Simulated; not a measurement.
Cs2ZnFeC6N6: a ladder of calculations

Cell of run 1: a computed structure from the Materials Project (it need not be an observed phase), atoms as given.

Space group Fm-3m (No. 225); a = 10.4523 Å.

| site | Wyckoff | site symmetry | x | y | z |
| --- | --- | --- | --- | --- | --- |
| Cs | 8c | -43m | 0.2500 | 0.2500 | 0.2500 |
| Zn | 4b | m-3m | 0.5000 | 0.5000 | 0.5000 |
| Fe | 4a | m-3m | 0.0000 | 0.0000 | 0.0000 |
| C | 24e | 4m.m | 0.5000 | 0.8198 | 0.5000 |
| N | 24e | 4m.m | 0.2932 | 0.5000 | 0.5000 |

One atom of each set is listed; the run and its k-mesh use a cell of 16 atoms with edges of 7.39, 7.39, 7.39 Å.

All runs are DFT with the program (plane waves and PAW, scalar-relativistic unless spin–orbit coupling is named, Γ-centred meshes, Fermi–Dirac smearing where given) in this cell. Start moments of run 1 as typed (μB): 3 on each Fe, none on the rest.

Run 1: PBE, with a start moment, atoms as given; 420 eV, 5×5×5 k-points, smearing 0.05 eV.
Run 2: r2SCAN, with a start moment, atoms as given; 500 eV, 5×5×5 k-points, smearing 0.05 eV.
Run 3: PBE, with a start moment, atoms as given; 550 eV, 5×5×5 k-points, smearing 0.05 eV.

(1) What does each run give, and what moves the gradients most?

Answers

(1) 

| run | C V_zz (η) | N V_zz (η) |
| --- | --- | --- |
| 1 | -5.53 (0.00) | -4.89 (0.00) |
| 2 | -6.07 (0.00) | -5.26 (0.00) |
| 3 | -5.58 (0.00) | -4.90 (0.00) |

V_zz in 10²¹ V/m²; 2 of the 5 sets of like atoms are followed. Against run 1, the gradient tensors on these sites move by at most 0.54 in run 2 (C), 0.04 in run 3 (C). Taken one at a time, the functional (r2SCAN with its higher cutoff) moves the tensors on these sites by up to 0.54 (largest principal value of the change, on C), the cutoff by 0.04 (C).

In run 2 the program didn't check the stability of the electronic state in full, so a lower one may lie near. In runs 1, 2, 3 the start moments die out. In runs 1, 2, 3 the atoms aren't at the calculated equilibrium (largest force 0.37, 1.3, 0.38 eV/Å).

Timing: 3 timed runs behind this (inputs of 16 atoms) needed 48 s to 1.8 min of wall time each, on one thread of Intel Xeon Platinum 8488C (Sapphire Rapids). Launch command: `dft run input.yaml --threads 1 --pin off --max-ram 2560MiB --backend cpu --events-out ev --progress --plain --runs-dir out`. The hosts were shared, and the program was a development build.
